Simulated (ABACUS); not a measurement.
Crystal: TaS2.

```
CELL_PARAMETERS angstrom
1.66881 0.96349 6.32841
-1.66881 0.96349 6.32841
0.00000 -1.92698 6.32841
ATOMIC_POSITIONS crystal
Ta 0.16675 0.16675 0.16675
S 0.41845 0.41845 0.41845
S 0.58181 0.58181 0.58181
```

Measurements of this composition are mostly on another form, of space group No. 194.

| Quantity | Value |
| --- | --- |
| Program | ABACUS 3.10.1 |
| Task | single point |
| Functional | PBE |
| Potentials or basis | PseudoDojo NC SR 0.4.1 PBE standard |
| Cutoff | 789 eV |
| Density cutoff | 3157 eV |
| Basis | plane waves |
| k mesh | 9 × 9 × 9 |
| Occupations | fermi-dirac, width 0.05 eV |
| Spin | no spin polarisation |

On this cell: pressure 1.3 GPa; largest force 0.182 eV/Å; band gap on the k mesh none (metal or under the smearing width).

The same run follows on a disturbed copy (atoms moved at random, drawn with an rms of 0.05 Å):

```
CELL_PARAMETERS angstrom
1.66881 0.96349 6.32841
-1.66881 0.96349 6.32841
0.00000 -1.92698 6.32841
ATOMIC_POSITIONS crystal
Ta 0.16365 0.16694 0.16935
S 0.43277 0.41370 0.41052
S 0.57900 0.56938 0.59627
```

Task: What changes?

Result: The energy (extrapolated to zero smearing) moves by +5.7 meV/atom; pressure 2.1 GPa; largest force 0.509 eV/Å; band gap on the k mesh none (metal or under the smearing width).

Forces on the atoms (eV/Å):
```
Ta   0.422 -0.036  0.104
S   -0.274 -0.188 -0.386
S   -0.148  0.223  0.282
```

Stress tensor (GPa, compression positive):
```
1.20 0.40 0.50
0.40 1.29 1.61
0.50 1.61 3.67
```

Run times: of two timed runs behind this (PBE single point; inputs of 3 atoms), the shorter took 41 s of wall time and the longer 2.5 min, on 4 MPI ranks of Intel Xeon Platinum 8488C (Sapphire Rapids). Launch command: `OMP_NUM_THREADS=1 mpirun -np 4 abacus > log`. The hosts were shared with other jobs, which can slow a run.
